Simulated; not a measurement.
TiBr2:

```
Br Ti
1.0
     3.62900    0.00000    0.00000
    -1.81450    3.14281    0.00000
     0.00000    0.00000    6.49200
Br Ti
2 1
Cartesian
  1.8145 1.0476 4.8690
  0.0000 2.0952 1.6230
  0.0000 0.0000 0.0000
```

Base run:

- Program: an electronic-structure code
- Functional: PBEsol
- Potentials or basis: built-in PAW
- Cutoff: 420 eV (not typed: the program's choice for these potentials)
- k mesh: 8 × 8 × 4
- Occupations: fermi-dirac, width 0.05 eV
- Spin: no spin polarisation
- Hubbard terms: Ti d U = 5 eV

Its results: band gap on the k mesh none (metal or under the smearing width); pressure 0.7 GPa; largest force 0.111 eV/Å.

Problem. The run is repeated on the same cell with these changes: hubbard terms from Ti d U = 5 eV to Ti d U = 1 eV. What comes out?

Solution. Band gap on the k mesh none (metal or under the smearing width); pressure -3.5 GPa; largest force 0.282 eV/Å.

Caveats: the cell's inner coordinates are idealised or old, which leaves forces on the atoms; this functional lacks dispersion, which binds the layers, so the pressure and a relaxed spacing across them are unreliable; U without spin polarisation on a metal has little footing; the PAW data sets come from PBE, with cores solved anew for the run's functional, which leaves a small shift of forces and pressure.

Timing: of two timed runs behind this (PBEsol+U band structure; inputs of 3 atoms), the shorter took 3.6 s of wall time and the longer 3.8 s, on 2 threads of Intel Xeon Platinum 8488C (Sapphire Rapids). Launch command: `dft run input.yaml --threads 2 --pin off --max-ram 5632MiB --backend cpu --events-out ev --progress --plain --runs-dir out`. The hosts were shared with other jobs. The program was a development build.
